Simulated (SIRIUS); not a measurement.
Write the native input for SIRIUS 7.10.0 that does the following.

```
Task                                        : single point
Functional                                  : PBEsol
Potentials or basis                         : PseudoDojo 0.4.1 PBEsol standard (scalar relativistic)
Cutoff                                      : 1177 eV
Density cutoff                              : 4707 eV
k mesh                                      : 9 × 9 × 9
Occupations                                 : fermi-dirac, width 0.05 eV
Spin                                        : no spin polarisation
Libxc names                                 : ["XC_GGA_X_PBE_SOL", "XC_GGA_C_PBE_SOL"]
Energy tol                                  : 1e-08 Ha
Density tol                                 : 1e-06
Mixer                                       : anderson
Mixing beta                                 : 0.7
Max scf                                     : 100
Radial cutoff for the potentials' integrals : 6.5 bohr
```

The system is TaSe2.

```xyz
3
Lattice="1.7359 1.0022 6.7393 -1.7359 1.0022 6.7393 0.0000 -2.0044 6.7393" Properties=species:S:1:pos:R:3 pbc="T T T"
Ta    0.0000    0.0000   20.2165
Se    0.0000    0.0000   11.8107
Se    0.0000    0.0000   15.1409
```

Measurements of this composition are mostly on another form, of space group No. 194.

The input as run:

sirius.json

```json
{
  "control": {
    "processing_unit": "cpu",
    "verbosity": 2,
    "num_bands_to_print": 32,
    "print_forces": true,
    "print_stress": true
  },
  "parameters": {
    "electronic_structure_method": "pseudopotential",
    "xc_functionals": ["XC_GGA_X_PBE_SOL", "XC_GGA_C_PBE_SOL"],
    "gk_cutoff": 9.3,
    "pw_cutoff": 18.6,
    "ngridk": [9, 9, 9],
    "shiftk": [0, 0, 0],
    "smearing": "fermi_dirac",
    "smearing_width": 0.0018374661,
    "num_bands": 32,
    "num_mag_dims": 0,
    "num_dft_iter": 100,
    "energy_tol": 1e-08,
    "density_tol": 1e-06
  },
  "iterative_solver": {
    "type": "davidson",
    "min_tolerance": 1e-09,
    "tolerance_scale": [0.1, 0.25]
  },
  "mixer": {
    "type": "anderson",
    "beta": 0.7,
    "max_history": 8
  },
  "settings": {
    "tol_ne": 1e-10,
    "pseudo_grid_cutoff": 6.5
  },
  "unit_cell": {
    "lattice_vectors": [
      [0.246891444317, 0.142542841835, 0.958502035973],
      [-0.246891444317, 0.142542841835, 0.958502035973],
      [0.0, -0.28508568367, 0.958502035973]
    ],
    "lattice_vectors_scale": 13.2867433525,
    "atom_coordinate_units": "lattice",
    "atom_types": ["Ta", "Se"],
    "atom_files": {
      "Se": "Se.json",
      "Ta": "Ta.json"
    },
    "atoms": {
      "Ta": [
        [0.99993793, 0.99993793, 0.99993793]
      ],
      "Se": [
        [0.58417106, 0.58417106, 0.58417106],
        [0.74889101, 0.74889101, 0.74889101]
      ]
    }
  }
}
```

Potentials or basis: PseudoDojo 0.4.1 PBEsol standard (scalar relativistic).

The run is started by

```console
$ upf_to_json Se.upf
$ upf_to_json Ta.upf
$ OMP_NUM_THREADS=1 sirius.scf --input=sirius.json --output=out.json --task=0
```

Results of the run:

The pressure is -3.0 GPa. The largest force is 0.172 eV/Å and the band gap on the k mesh is none (metal or under the smearing width).

Wall time 20 min on 1 thread of Arm Neoverse V1, with other jobs on the host, peak memory 1.8 GiB.
